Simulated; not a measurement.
A vibration from a frozen displacement in BaF₂

Computed with an electronic-structure code, DFT r2SCAN, scalar-relativistic, plane waves, PAW. The runs took a 500 eV cutoff, a Γ-centred 6×6×6 mesh and Gaussian smearing (0.05 eV). Spin–orbit coupling is left out, which matters for the heavy elements here. No spin polarisation. Energies are free energies at this smearing, counted from the undisturbed cell; pressure is positive in compression.

The starting cell (as given, not relaxed at this level; it stands at -0.2 GPa):

```xyz
3
Lattice="0.0000 3.1000 3.1000 3.1000 0.0000 3.1000 3.1000 3.1000 0.0000" Properties=species:S:1:pos:R:3 pbc="T T T"
Ba    0.0000    0.0000    0.0000
F     1.5500    1.5500    1.5500
F     4.6501    4.6501    4.6501
```

Every Ba atom is moved by x along the Cartesian unit vector (0.577, -0.577, -0.577); the cell and all other atoms stay fixed. The cell's volume is 59.58 Å³; the moved atoms weigh 137.327 u together and the others 37.997 u. Some rows repeat others by symmetry and weren't run.

```
  x (Å)  ΔE (meV/cell) total force on the moved atoms along the move (eV/Å) pressure (GPa)
-0.1000          18.70                                                0.3788          0.0738
-0.0875          14.28                                                0.3294          0.0193
-0.0750          10.46                                                0.2809         -0.0277
-0.0625           7.25                                                0.2331         -0.0674
-0.0500           4.63                                                0.1858         -0.0999
-0.0375           2.60                                                0.1391         -0.1251
-0.0250           1.16                                                0.0925         -0.1431
-0.0125           0.29                                                0.0462         -0.1539
 0.0000           0.00                                                0.0000         -0.1575
 0.0125           0.29                                               -0.0462         -0.1539
 0.0250           1.16                                               -0.0925         -0.1431
 0.0375           2.60                                               -0.1391         -0.1251
 0.0500           4.63                                               -0.1858         -0.0999
 0.0625           7.25                                               -0.2331         -0.0674
 0.0750          10.46                                               -0.2809         -0.0277
 0.0875          14.28                                               -0.3294          0.0193
 0.1000          18.70                                               -0.3788          0.0738
```

Q: What frequency belongs to this motion?

A: The force constant is k = −dF/dx = 3.700 eV/Å², from the parabola through x = -0.0125, 0 and 0.0125. In every cell the moved atoms swing against the rest, so the mass is μ = m₁m₂/(m₁ + m₂) = 29.762 u, and ν̃ = 521.5 cm⁻¹ × √(|k|/μ) = 184 cm⁻¹. To first order in x, and within 1 %, the force on every atom lies along the move and, within each of the two groups, in proportion to the atom's mass, so this is itself a mode at the zone centre of this cell, taken without macroscopic field (the transverse frequency in a polar insulator).

Q: How far does the harmonic law reach?

A: At x = -0.100 Å, kx²/2 = 18.50 meV against the computed 18.70 meV (+1.1 %): the well is still close to harmonic there.

Cost: 9 of the runs behind this (r2SCAN single point; inputs of 3 atoms) needed 3.7 to 12 s of wall time each (median 9.1 s), on one thread of Arm Neoverse V1. Launch command: `dft run input.yaml --threads 1 --pin off --max-ram 2560MiB --backend cpu --events-out ev --progress --plain --runs-dir out`. The hosts were shared with other jobs. The program was a development build.
